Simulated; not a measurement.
Input and command of a plane-wave DFT calculation:

```yaml
crystal:
  lattice:
    - [3.80285, 0.0, 0.0]
    - [0.0, 3.80285, 0.0]
    - [0.0, 0.0, 4.103075]
  atoms:
    - { symbol: Sr, position: [0.5, 0.5, 0.5] }
    - { symbol: Cd, position: [0.0, 0.0, 0.0] }
basis:
  ecutwfc: 500
kpoints:
  mp_grid: { grid: [12, 12, 12] }
hamiltonian:
  xc: r2scan
scf:
  occupations: { method: gaussian, width: 0.15 }
output:
  forces: true
  stress: true
  eigenvalues: true
```

```bash
dft run input.yaml --threads 1 --pin off --max-ram 2560MiB --backend cpu --events-out ev --progress --plain --runs-dir out
```

Processor: Arm Neoverse V1, 1 thread, on a host shared with other jobs.

Question: How long does it run, and how much memory does it take?

Answer: About 32 s on 1 thread of Arm Neoverse V1, on a shared host, peak memory 0.59 GiB. It solves 19 bands at 196 k points (the mesh reduced by symmetry) with about 1519 plane waves, in 7 SCF iterations.
